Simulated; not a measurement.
Input and command of a calculation (plane waves; scalar-relativistic PAW potentials unless the input names others):

```yaml
crystal:
  lattice:
    - [2.875901468, 0.0, 0.0]
    - [-1.437950734, 2.4906037301, 0.0]
    - [0.0, 0.0, 4.8833623997]
  atoms:
    - { symbol: Ag, position: [0.3333333333, 0.6666666667, 0.25] }
    - { symbol: Ag, position: [0.6666666667, 0.3333333333, 0.75] }
basis:
  ecutwfc: 420
kpoints:
  mp_grid: { grid: [24, 24, 12] }
hamiltonian:
  xc: pbe
scf:
  occupations: { method: fixed }
  max_iter: 100
output:
  forces: true
  eigenvalues: true
  stress: true
```

```bash
dft run input.yaml --threads 1 --pin off --max-ram 2560MiB --backend cpu --events-out ev --progress --plain --runs-dir out
```

Abridged log:
```
Pseudopotentials: kind: paw
Pseudopotential: Ag, paw, valence charge 19, recommended cutoff 420 eV (normal)
Functional definition: PBE
Crystal: 2 atoms, lattice volume = 34.978 Å³
Basis set: ecut = 420 eV, 701 PW (Γ), exchange–correlation on 40×40×72 points (8 copies of the dense FFT grid, shifted against one another)
Bands: 23, of which v1, the nominal top of the filled ones, is band 19 counted from 1 (18 counted from 0)
Symmetry: 24 space group operations
Space group: P63/mmc (ITA 194), of the structure as read, at distance tolerance 3.3e-5 Å
k-points: 427 of 6912
Initial density: superposition of atomic densities (neutral atoms: chi_scale 0, normalization atom), corrected by the library's trained network
Initial wavefunctions: pseudopotential atomic-orbital guess
Functional: x = pbe(κ = 0.804, μ = 0.21951497), c = pbe(β = 0.06672455)
SCF iter   1: F=—  HF=-15179.739412 eV  |F-HF|=—  |Δ(HF+E_count)|=         —  Δρ=1.27e-2  dr2=4.55e-2  ethr=1.77e-3  ⟨swp⟩=4.0  Hψ=33406  notcnv=0  defer=695
SCF iter   2: F=—  HF=-15179.724656 eV  |F-HF|=—  |Δ(HF+E_count)|=   1.48e-2  Δρ=5.26e-3  dr2=6.15e-3  ethr=1.20e-4  ⟨swp⟩=2.6  Hψ=19902  notcnv=0  defer=789
SCF iter   3: F=—  HF=-15179.722600 eV  |F-HF|=—  |Δ(HF+E_count)|=   2.06e-3  Δρ=2.21e-3  dr2=1.41e-3  ethr=1.62e-5  ⟨swp⟩=2.2  Hψ=17684  notcnv=0  defer=794
SCF iter   4: F=—  HF=-15179.722218 eV  |F-HF|=—  |Δ(HF+E_count)|=   3.82e-4  Δρ=3.30e-4  dr2=9.91e-6  ethr=3.71e-6  ⟨swp⟩=2.0  Hψ=15260  notcnv=0  defer=794
SCF iter   5: F=—  HF=-15179.722215 eV  |F-HF|=—  |Δ(HF+E_count)|=   2.82e-6  Δρ=1.51e-5  dr2=2.26e-8  ethr=2.61e-8  ⟨swp⟩=2.2  Hψ=16248  notcnv=0  defer=10
SCF iter   6: F=-15179.722215 eV  HF=-15179.722215 eV  |F-HF|=4.66e-10  |Δ(HF+E_count)|=   7.52e-8  Δρ=2.34e-6  dr2=9.07e-10  ethr=5.95e-11  ⟨swp⟩=4.0  Hψ=39171  notcnv=0
SCF 1 converged in 6 iterations: F = -15179.722215 eV  dr2 = 9.07e-10
SCF converged after 6 iterations
Free energy (F): -15179.722215 eV
Harris-Foulkes:  -15179.722215 eV  (|F-HF|=4.66e-10)
Internal energy: -15179.722215 eV  (E = F + TS)
E sigma→0 (E₀):  -15179.722215 eV
Fermi energy:    20.975056 eV
--- Forces (eV/Å), atoms counted from 1 ---
  atom   1  Ag     0.00000000     0.00000000     0.00000000
  atom   2  Ag     0.00000000     0.00000000     0.00000000
--- Stress (GPa, compression-positive) ---
       14.222965       0.000000       0.000000
        0.000000      14.222965       0.000000
        0.000000       0.000000     -11.856094
  P = ⅓ Tr σ = 5.5299 GPa (55.299 kbar)
```

Question: Find the fault.

Answer: The fault is fixed occupations on a metal: they fill the same number of bands at every k-point, while the true filling differs from point to point (scf.occupations: {"method": "gaussian", "width": 0.1} → {"method": "fixed"}, the first being the value of the sound run). Setting it back cures it. The log, from which this was withheld above, says: «WARN: a fill by count may have filled part of one level: at k-index 104 the highest filled band, 13.552557 eV, and the lowest empty band, 13.552557 eV, stand 0.000e0 eV apart, within the solve's uncertainty, 3.162e-4 eV. If they are one level, whatever splits it, however little, can move the result. A smearing (`scf.occupations.method` with a `width`) well over the split that the run's distortions make …» The run converged all the same, with an energy at zero smearing 682 meV/atom above the reference's, pressure 5.53 GPa, largest force 0.000 eV/Å, no gap on the mesh, so convergence alone doesn't show that an input is right. A reference run on usual settings, whose relaxation ended at this geometry, converged, and the end of its own relaxation has pressure 2.28 GPa, largest force 0.000 eV/Å, no gap on the mesh (its cell was held, or driven to that pressure on purpose).

Time: 9.6 s on 1 thread of Intel(R) Xeon(R) 6975P-C (Granite Rapids), with other jobs on the host, peak memory 0.52 GiB.